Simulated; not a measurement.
Input and command of a calculation (plane waves; scalar-relativistic PAW potentials unless the input names others):

```yaml
crystal:
  lattice:
    - [-5.5051169764, 5.5051169764, 0.0]
    - [-5.5051169764, 0.0, 5.5051169764]
    - [0.0, 5.5051169764, 5.5051169764]
  atoms:
    - { symbol: Ga, position: [0.998847518, 0.99825831, 0.5013770677] }
    - { symbol: Ga, position: [0.5029686809, 0.9980626731, 0.5020153989] }
    - { symbol: Ga, position: [0.9987052112, 0.5024467089, 0.5018497179] }
    - { symbol: Ga, position: [0.9996911149, 0.9994119929, 0.0008697077] }
    - { symbol: Ga, position: [0.5009991694, 0.5005418214, 0.4989337059] }
    - { symbol: Ga, position: [0.5033173365, 0.9979443232, -0.0037437646] }
    - { symbol: Ga, position: [0.9985974174, 0.5027828685, -0.0036958321] }
    - { symbol: Ga, position: [0.5038135449, 0.5034349065, -0.0039103781] }
    - { symbol: P, position: [0.8745903606, 0.8741804529, 0.3779314866] }
    - { symbol: P, position: [0.3759005714, 0.876759493, 0.3733341654] }
    - { symbol: P, position: [0.8772580113, 0.3753119196, 0.3733785689] }
    - { symbol: P, position: [0.8750926006, 0.8746704712, 0.8732904757] }
    - { symbol: P, position: [0.3758200551, 0.3751778359, 0.3732687761] }
    - { symbol: P, position: [0.3764566211, 0.8752515629, 0.8739045015] }
    - { symbol: P, position: [0.8756317158, 0.3761896963, 0.8738468319] }
    - { symbol: P, position: [0.3757923944, 0.3751440565, 0.8751629596] }
    - { symbol: H, position: [0.7527498044, 0.7517661744, 0.7467088103] }
total_charge: -1
basis:
  ecutwfc: 420
  xc_grid: 2
kpoints:
  mp_grid: { grid: [2, 2, 2], shift: [0.0, 0.0, 0.0] }
hamiltonian:
  xc: pbe
scf:
  occupations: { method: gaussian, width: 0.02 }
  max_iter: 60
output:
  forces: true
  eigenvaluess: true
```

```bash
dft run input.yaml --threads 4 --pin off --max-ram 10240MiB --backend cpu --events-out ev --progress --plain --runs-dir out
```

**Question.** What is wrong with this input?

**Answer.** The program refuses it, because of a misspelt key (the key output.eigenvalues typed as eigenvaluess). With the key spelt rightly it is accepted.

Abridged log:
```
Error: YAML parse error: error: line 37 column 3: unknown field `eigenvaluess`, expected one of write_density, write_potential, write_potential_components, volumetric_format, write_bands, fatbands, populations, hubbard, elf, band_densities, bader, dos, optics, efg, charged_corrections, wannier, polarization, topological_invariants, transmission, current_voltage, crpa, pair_interaction, rpa_energy, embedding, core_levels, xc_energy_on_converged_density, boltztrap, local_orbitals, orbitals, eigenstates, states_by_energy, atomic_orbital_hamiltonian, active_space, given_orbital_levels, support_mat ...
  --> <input>:37:3
   |
35 | output:
36 |   forces: true
37 |   eigenvaluess: true
   |   ^ unknown field `eigenvaluess`, expected one of write_density, write_potential, write_potential_components, volumetric_format, write_bands, fatbands, populations, hubbard, elf, band_densities, bader, dos, optics, efg, charged_corrections, wannier, polarization, topological_invariants, transmission, current_voltage, crpa, pair_interaction, rpa_energy, embedding, core_levels, xc_energy_on_converged_density, boltztrap, local_orbitals, orbitals, eigenstates, states_by_energy, atomic_orbital_hamiltonian, active_space, given_orbital_levels, support_matrices, forces, stress, cutoff_correction, ...
```